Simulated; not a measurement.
# Density of states of ScCuO$_{2}$

```xyz
4
Lattice="1.6077 0.9282 5.6963 -1.6077 0.9282 5.6963 0.0000 -1.8565 5.6963" Properties=species:S:1:pos:R:3 pbc="T T T"
Sc    0.0000    0.0000    8.5445
Cu    0.0000    0.0000    0.0000
O     0.0000    0.0000    1.7978
O     0.0000    0.0000   15.2912
```

The geometry is COD entry 1539824, unchecked; take it as a test cell.

Method: DFT, PBEsol, all-electron LAPW, scalar-relativistic.

Sampling and basis: a Γ-centred 12×12×12 k mesh, Fermi–Dirac smearing of 0.05 eV, basis error target 1 meV/atom, no spin polarisation.

States per eV and cell, averaged over 0.4 eV, from -6.9 to 4.9 eV, with energies (bin centres) from the valence-band top; empty bins are left out. The partial columns, the largest 5 alone, are projections on Löwdin-orthogonalised atomic shells (those that the program's projection atoms carry: the occupied ones and, for some elements, an empty d or f shell; other empty shells have no column), summed over atoms of an element. Weights on diffuse s and p shells depend on that basis and aren't pure angular character.

| E (eV) | total | O 2p | Cu 3d | Sc 3d | Cu 4s | Sc 4s |
| --- | --- | --- | --- | --- | --- | --- |
| -6.8 | 0.05 | 0.03 | 0.00 | 0.01 | 0.01 | 0.00 |
| -6.4 | 0.42 | 0.28 | 0.04 | 0.05 | 0.04 | 0.01 |
| -6.0 | 2.05 | 1.37 | 0.26 | 0.22 | 0.12 | 0.04 |
| -5.6 | 2.50 | 1.72 | 0.34 | 0.22 | 0.13 | 0.03 |
| -5.2 | 1.76 | 1.29 | 0.15 | 0.20 | 0.02 | 0.06 |
| -4.8 | 3.45 | 2.54 | 0.31 | 0.40 | 0.04 | 0.08 |
| -4.4 | 4.47 | 3.27 | 0.48 | 0.52 | 0.04 | 0.08 |
| -4.0 | 4.80 | 3.57 | 0.53 | 0.54 | 0.02 | 0.05 |
| -3.6 | 4.66 | 3.61 | 0.60 | 0.26 | 0.04 | 0.03 |
| -3.2 | 4.50 | 3.53 | 0.64 | 0.17 | 0.05 | 0.02 |
| -2.8 | 1.20 | 0.92 | 0.17 | 0.05 | 0.04 | 0.00 |
| -2.4 | 0.58 | 0.30 | 0.16 | 0.02 | 0.09 | 0.00 |
| -2.0 | 1.04 | 0.15 | 0.66 | 0.03 | 0.20 | 0.00 |
| -1.6 | 3.21 | 0.13 | 2.84 | 0.04 | 0.20 | 0.00 |
| -1.2 | 5.59 | 0.11 | 5.34 | 0.03 | 0.11 | 0.00 |
| -0.8 | 8.57 | 1.07 | 7.00 | 0.29 | 0.11 | 0.03 |
| -0.4 | 4.72 | 0.96 | 3.40 | 0.13 | 0.18 | 0.01 |
| 0.0 | 1.42 | 0.19 | 1.00 | 0.04 | 0.17 | 0.00 |
| 2.0 | 0.03 | 0.00 | 0.00 | 0.02 | 0.00 | 0.00 |
| 2.4 | 0.95 | 0.07 | 0.03 | 0.58 | 0.08 | 0.03 |
| 2.8 | 2.84 | 0.24 | 0.17 | 1.70 | 0.35 | 0.06 |
| 3.2 | 2.37 | 0.18 | 0.10 | 1.67 | 0.17 | 0.03 |
| 3.6 | 5.09 | 0.54 | 0.19 | 3.35 | 0.33 | 0.07 |
| 4.0 | 5.14 | 0.58 | 0.16 | 3.75 | 0.17 | 0.09 |
| 4.4 | 2.87 | 0.10 | 0.02 | 2.32 | 0.07 | 0.03 |
| 4.8 | 0.68 | 0.02 | 0.01 | 0.26 | 0.03 | 0.03 |

**Question.** Which of the resolved shells contributes most in the top eV of the valence band?

**Answer.** Cu 3d, with 78 % of all states there; O 2p follows with 15 %.

**Question.** Where is the centre of the filled Cu 3d states between -13 eV and the top of the filled states?

**Answer.** -1.46 eV from the valence-band top.

Time and hardware: the run behind this (4 atoms in its input) took 5.3 min of wall time on one thread of Arm Neoverse V1, with a peak memory of 2 GiB. The command was `dft run input.yaml --threads 1 --pin off --max-ram 4096MiB --backend cpu --events-out ev --progress --plain --runs-dir out`. The host was shared with other jobs. The program was a development build.
